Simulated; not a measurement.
# Sn₇Ir₃: Sn-119 Mössbauer parameters

Cell: an entry of the Crystallography Open Database (COD), ions relaxed with PBE at fixed cell.

Space group Im-3m (No. 229); a = 9.3529 Å.

| site | Wyckoff | site symmetry | x | y | z |
| --- | --- | --- | --- | --- | --- |
| Sn1 | 12d | -4m.2 | 0.2500 | 0.0000 | 0.5000 |
| Sn7 | 16f | .3m | 0.1651 | 0.1651 | 0.1651 |
| Ir | 12e | 4m.m | 0.3425 | 0.0000 | 0.0000 |

One atom of each set is listed; the run and its k-mesh use a cell of 20 atoms with edges of 8.10, 8.10, 8.10 Å.

All values are calculated (DFT, PBE, plane waves and PAW, scalar-relativistic, 420 eV cutoff, Γ-centred 5×5×5 k-points, Fermi–Dirac smearing 0.05 eV), not measured.

Isomer shifts (against SnO₂) follow from the electron density at the nucleus, δ = α(ρ − ρ₀), with α = 0.099 mm s⁻¹ a₀³ and ρ₀ = 183191.44 a₀⁻³ from a line fitted to 8 measured compounds at this level of theory (rms miss 0.12 mm/s). ΔE_Q = ½eQV_zz(1 + η²/3)^½ with Q = -0.132 b for the 23.9 keV state.

(1) Give the isomer shift and quadrupole splitting of each Sn site.

Answers

(1) 

| site | atoms | first shell | ρ − ρ₀ (a₀⁻³) | δ (mm/s) | ΔE_Q (mm/s) | η |
| --- | --- | --- | --- | --- | --- | --- |
| Sn1 | 6 | 4 Ir at 2.76 Å; also 4 Sn at 3.31 Å | 19.3 | 1.90 | 0.88 | 0.00 |
| Sn7 | 8 | 3 Ir at 2.74 Å, 4 Sn at 2.75–3.09 Å | 18.4 | 1.82 | -0.12 | 0.00 |

The shifts of Sn1, Sn7 are in the range of covalently or intermetallically bonded tin.

At this cell the PBE pressure is 7 GPa, so with PBE the cell would grow if it were relaxed. The run finds no gap above 0.1 eV (a metal, or nearly one), so the gradients can move by 10 % or more with the k-mesh. Without spin–orbit coupling the gradients at and beside Ir can be off by some per cent, at some sites by more.

The relaxation (3 steps) took 42 s of wall time (2.7 min of CPU time) and 2 GiB at its peak, on 4 threads of Arm Neoverse V1 (aarch64; 8 cores open to the job, memory cap 8.0 GiB, no GPU), a shared host with a load of 0.3 a core.
